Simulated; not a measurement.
# Si with Al replacing Si: gradients before and after relaxing the atoms

Start: a supercell of Si (space group P6_3/mmc) built from a COD entry, with all atoms left at the host's positions.

```
CELL_PARAMETERS angstrom
11.38440 0.00000 0.00000
-3.79480 6.57279 0.00000
0.00000 0.00000 12.70990
ATOMIC_POSITIONS crystal
Si 0.00000 0.00000 0.40620
Si 0.00000 0.50000 0.40620
Si 0.33333 0.00000 0.40620
Si 0.33333 0.50000 0.40620
Si 0.66667 0.00000 0.40620
Si 0.66667 0.50000 0.40620
Si 0.00000 0.00000 0.90620
Si 0.00000 0.50000 0.90620
Si 0.33333 0.00000 0.90620
Si 0.33333 0.50000 0.90620
Si 0.66667 0.00000 0.90620
Si 0.66667 0.50000 0.90620
Si 0.00000 0.00000 0.09380
Si 0.00000 0.50000 0.09380
Si 0.33333 0.00000 0.09380
Si 0.33333 0.50000 0.09380
Si 0.66667 0.00000 0.09380
Si 0.66667 0.50000 0.09380
Si 0.00000 0.00000 0.59380
Si 0.00000 0.50000 0.59380
Si 0.33333 0.00000 0.59380
Si 0.33333 0.50000 0.59380
Si 0.66667 0.00000 0.59380
Si 0.66667 0.50000 0.59380
Al 0.11111 0.33333 0.34370
Si 0.11111 0.83333 0.34370
Si 0.44444 0.33333 0.34370
Si 0.44444 0.83333 0.34370
Si 0.77778 0.33333 0.34370
Si 0.77778 0.83333 0.34370
Si 0.22222 0.16667 0.84370
Si 0.22222 0.66667 0.84370
Si 0.55556 0.16667 0.84370
Si 0.55556 0.66667 0.84370
Si 0.88889 0.16667 0.84370
Si 0.88889 0.66667 0.84370
Si 0.11111 0.33333 0.15630
Si 0.11111 0.83333 0.15630
Si 0.44444 0.33333 0.15630
Si 0.44444 0.83333 0.15630
Si 0.77778 0.33333 0.15630
Si 0.77778 0.83333 0.15630
Si 0.22222 0.16667 0.65630
Si 0.22222 0.66667 0.65630
Si 0.55556 0.16667 0.65630
Si 0.55556 0.66667 0.65630
Si 0.88889 0.16667 0.65630
Si 0.88889 0.66667 0.65630
```

Atoms are numbered from 1 in the order listed; like atoms form one site, named after its first atom.

Level of theory: DFT, PBE, plane waves and PAW, scalar-relativistic, 420 eV cutoff, Γ-centred 2×3×2 k-points, Fermi–Dirac smearing 0.01 eV, cell charge -1.

The largest force at the start is 0.82 eV/Å. Relaxing the ions at fixed cell moves them by 0.065 Å at most (atom 37, Si) and 0.027 Å rms.

```tsv
site	atom	moved (Å)	first shell before	first shell after	V_zz before (10²¹ V/m²)	η before
Si1	1	0.045	3 Si at 2.33–2.38 Å, 1 Al at 2.33 Å	3 Si at 2.31–2.34 Å, 1 Al at 2.38 Å	-4.18	0.42
Si2	2	0.042	1 Al at 2.33 Å, 3 Si at 2.33–2.38 Å	3 Si at 2.31–2.34 Å, 1 Al at 2.37 Å	-4.17	0.45
Si4	4	0.060	3 Si at 2.33–2.38 Å, 1 Al at 2.33 Å	3 Si at 2.32–2.34 Å, 1 Al at 2.39 Å	-4.16	0.38
Si7	7	0.014	4 Si at 2.33–2.38 Å	4 Si at 2.33–2.34 Å	0.51	0.25
Si8	8	0.012	4 Si at 2.33–2.38 Å	4 Si at 2.33–2.34 Å	0.51	0.25
Si10	10	0.017	4 Si at 2.33–2.38 Å	4 Si at 2.33–2.34 Å	0.51	0.02
Si13	13	0.039	4 Si at 2.33–2.38 Å	4 Si at 2.32–2.34 Å	1.26	0.57
Si14	14	0.041	4 Si at 2.33–2.38 Å	4 Si at 2.32–2.34 Å	1.27	0.54
Si16	16	0.044	4 Si at 2.33–2.38 Å	4 Si at 2.32–2.34 Å	1.28	0.59
Si22	22	0.023	4 Si at 2.33–2.38 Å	4 Si at 2.33–2.34 Å	0.31	0.17
Al	25	0.020	4 Si at 2.33–2.38 Å	4 Si at 2.37–2.43 Å	0.85	0.23
Si26	26	0.037	4 Si at 2.33–2.38 Å	4 Si at 2.31–2.38 Å	1.39	0.53
Si29	29	0.035	4 Si at 2.33–2.38 Å	4 Si at 2.31–2.38 Å	1.31	0.49
Si37	37	0.065	3 Si at 2.33 Å, 1 Al at 2.38 Å	3 Si at 2.32 Å, 1 Al at 2.43 Å	-2.85	0.03
```

(1) What are V_zz and η after the relaxation?

## Answers

(1) 

```json
{"site": "Si1", "atom": "1", "V_zz after": "-3.61", "η after": "0.35", "change of V_zz": "+0.57"}
{"site": "Si2", "atom": "2", "V_zz after": "-3.63", "η after": "0.39", "change of V_zz": "+0.54"}
{"site": "Si4", "atom": "4", "V_zz after": "-3.48", "η after": "0.29", "change of V_zz": "+0.68"}
{"site": "Si7", "atom": "7", "V_zz after": "-0.25", "η after": "0.56", "change of V_zz": "–"}
{"site": "Si8", "atom": "8", "V_zz after": "-0.24", "η after": "0.64", "change of V_zz": "–"}
{"site": "Si10", "atom": "10", "V_zz after": "0.23", "η after": "0.97", "change of V_zz": "-0.28"}
{"site": "Si13", "atom": "13", "V_zz after": "-0.87", "η after": "0.80", "change of V_zz": "–"}
{"site": "Si14", "atom": "14", "V_zz after": "-0.86", "η after": "0.80", "change of V_zz": "–"}
{"site": "Si16", "atom": "16", "V_zz after": "-0.90", "η after": "0.74", "change of V_zz": "–"}
{"site": "Si22", "atom": "22", "V_zz after": "0.12", "η after": "0.44", "change of V_zz": "–"}
{"site": "Al", "atom": "25", "V_zz after": "0.63", "η after": "0.38", "change of V_zz": "-0.22"}
{"site": "Si26", "atom": "26", "V_zz after": "1.68", "η after": "0.72", "change of V_zz": "+0.29"}
{"site": "Si29", "atom": "29", "V_zz after": "1.41", "η after": "0.75", "change of V_zz": "+0.10"}
{"site": "Si37", "atom": "37", "V_zz after": "-2.28", "η after": "0.03", "change of V_zz": "+0.57"}
```

The largest change of V_zz along a kept axis is on Si4, from -4.16 to -3.48. In per cent, |V_zz| changes by -55 to +21 on Si, -25 on Al (all sites that start above 0.5, bar those whose gradient vanishes or changes sign or whose main axis turns by over 40°). Where |V_zz| stays above 0.1 and the axes keep their order, η moves most on Si10, from 0.02 to 0.97. On Si16, Si14, Si13, Si7, Si8, Si22, Si19, Si20 (not all in the table) the largest principal value lies along another axis in the second run, so the two V_zz can't be compared directly. The table leaves out 34 of the 48 sites, with |V_zz| up to 1.41; their tensors move by 0.43 at most along any direction. The statements above cover all sites. The host's own positions weren't relaxed first, so part of the change far from the defect can be the host's relaxation.

The defect repeats with the cell of 48 atoms, so it feels its images: sites between two images don't show the values beside a lone defect, and zeros or small values of η there can come from the images' arrangement. Si carries a gradient in the pure host already, so the values there aren't the defect's effect alone. A uniform background compensates the cell's charge. With a gap of 0.3 eV on this mesh, small gradients can still move by 0.1 × 10²¹ V/m² or more as the k-mesh gets denser.
Before: The neighbours have not yet relaxed around the defect (largest force 0.82 eV/Å), so a real crystal will differ.

Time and hardware: of two timed runs behind this (inputs of 48 atoms), the shorter needed 3.2 min of wall time and the longer 8 min, on one thread of Arm Neoverse V1. Launch command: `dft run input.yaml --threads 1 --pin off --max-ram 3072MiB --backend cpu --events-out ev --progress --plain --runs-dir out`. The machines were shared, and the program was a development build.
